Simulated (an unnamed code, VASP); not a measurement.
HgSe in VASP and in the unnamed code

The input INCAR:

```
  PREC = Accurate
  ENCUT = 520
  EDIFF = 1E-6
  ISMEAR = 0
  SIGMA = 0.016
  LREAL = False
  LASPH = True
  NELM = 60
  ALGO = Normal
  ISIF = 2
  LWAVE = False
  LCHARG = False
  GGA = PE
  NBANDS = 16
```

Contents of KPOINTS:

```
regular mesh
0
Gamma
  8 8 8
```

Contents of POSCAR:

```
HgSe
1.0
    0.0000000000      3.0390000000      3.0390000000
    3.0390000000      0.0000000000      3.0390000000
    3.0390000000      3.0390000000      0.0000000000
Hg Se
1 1
Direct
    0.0000000000      0.0000000000      0.0000000000
    0.7500000000      0.7500000000      0.7500000000
```

input.yaml

```yaml
crystal:
  lattice:
    - [0.0, 3.039, 3.039]
    - [3.039, 0.0, 3.039]
    - [3.039, 3.039, 0.0]
  atoms:
    - { symbol: Hg, position: [0.0, 0.0, 0.0] }
    - { symbol: Se, position: [0.75, 0.75, 0.75] }
hamiltonian:
  xc: pbe
  pseudopotentials: { kind: paw }
kpoints:
  mp_grid: { grid: [8, 8, 8] }
scf:
  occupations: { method: gaussian, width: 0.016 }
output:
  forces: true
  stress: true
  eigenvalues: true
```

Alike in both runs: task single point; functional PBE; k mesh 8 × 8 × 8; occupations gaussian, width 0.016 eV; no spin polarisation.

|  | VASP | unnamed code |
| --- | --- | --- |
| version | VASP 6.6.1 | unnamed code |
| potentials or method | VASP PAW PBE potentials, release 64 (Hg, Se) | unnamed-code PAW |
| plane-wave cutoff (eV) | 520 | 420 |
| valence electrons in the cell | 18 | 36 |

|  | VASP | unnamed code | unnamed code less VASP |
| --- | --- | --- | --- |
| gap on the k mesh at the Fermi level (eV) | none | none | - |
| pressure (GPa) | 5.0 | 4.7 | -0.31 |

A gap of «none» marks a metal or a gap that the smearing closes. The functional is the same, so the differences come from potentials, cutoffs and numerics. The two sets of potentials don't hold the same shells in valence.

Spin-orbit coupling is left out, which matters for the levels of Hg.

How long it took:

- unnamed code: 2.6 s of wall time on 2 threads of an Intel Xeon at 2.5 GHz (Skylake/Cascade Lake), started by `dft run input.yaml --threads 2 --pin off --max-ram 5632MiB --backend cpu --events-out ev --progress --plain --runs-dir out`.

Each run was timed once on a host shared with other jobs, which can slow it. A run may also have computed things that aren't shown. The unnamed code was a development build. These times show the scale of the cost.
